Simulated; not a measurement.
## EuIrGe₃

Method: PBE, scalar-relativistic; collinear spin; PAW, 420 eV, 10×10×10 k-mesh, Gaussian smearing of 0.05 eV. The datasets are the program's generated set soft_2.

```xyz
5
Lattice="-2.2277 2.2277 5.0676 2.2277 -2.2277 5.0676 2.2277 2.2277 -5.0676" Properties=species:S:1:pos:R:3 pbc="T T T"
Eu    0.0000    0.0000    0.0198
Ge    2.2277    0.0000    2.4670
Ge    0.0000    2.2277    2.4670
Ge    0.0000    0.0000    5.9323
Ir    0.0000    0.0000    3.5320
```

The chain of runs began from a structure of the Materials Project database, expanded in volume; all values here are this work's own. Such entries can be computed or ordered models and not known phases.

Magnetic state: ferromagnetic, site spin moments Eu 6.69 μB.

The geometry was relaxed with PBE and stays fixed; the gap of the first row includes a band path, the others are on their meshes. A negative pressure means that the level wants a smaller cell.

| level | k-mesh | gap (eV) | P (GPa) | largest spin moment (μB) | f electrons (Löwdin) |
| --- | --- | --- | --- | --- | --- |
| PBE | 10×10×10 | metal | 0.0 | 6.69 | 6.79 |

(1) Give the gap, the largest spin moment and the pressure for PBEsol (10×10×10).

Answer:

(1) Gap zero (metallic), pressure -4.4 GPa, largest spin moment 6.69 μB.

**Reading the ladder.**

To first order a pressure P at this geometry moves the equilibrium volume by ΔV/V ≈ P/B0, with B0 = 92 GPa from PBE's equation of state: PBEsol −4.42/92.0 = −4.8 %, about 19.2 Å³/atom (from 20.12). These are estimates, not relaxations.

No row holds spin–orbit coupling, which matters for elements this heavy.

Without a U the 4f levels of Eu lie too near the Fermi level, so their share of the states there, and what hangs on it, is overstated. The run wasn't fully tested for a lower electronic state.

Pressures are a third of the stress tensor's trace.

Time and hardware: 9 of the runs behind this (inputs of 5 atoms) took 43 s to 3.2 min of wall time each (median 2.9 min), on 4 threads of Arm Neoverse V1 or Arm Neoverse V2. For example: PBEsol single point, 43 s; PBE fixed-volume relaxation (7 runs), 2.8 to 3.1 min each. Launch command: `dft run input.yaml --threads 4 --pin off --max-ram 7168MiB --backend cpu --events-out ev --progress --plain --runs-dir out`. This isn't a like-for-like benchmark. The hosts were shared, so the times are rough. The program was a development build.
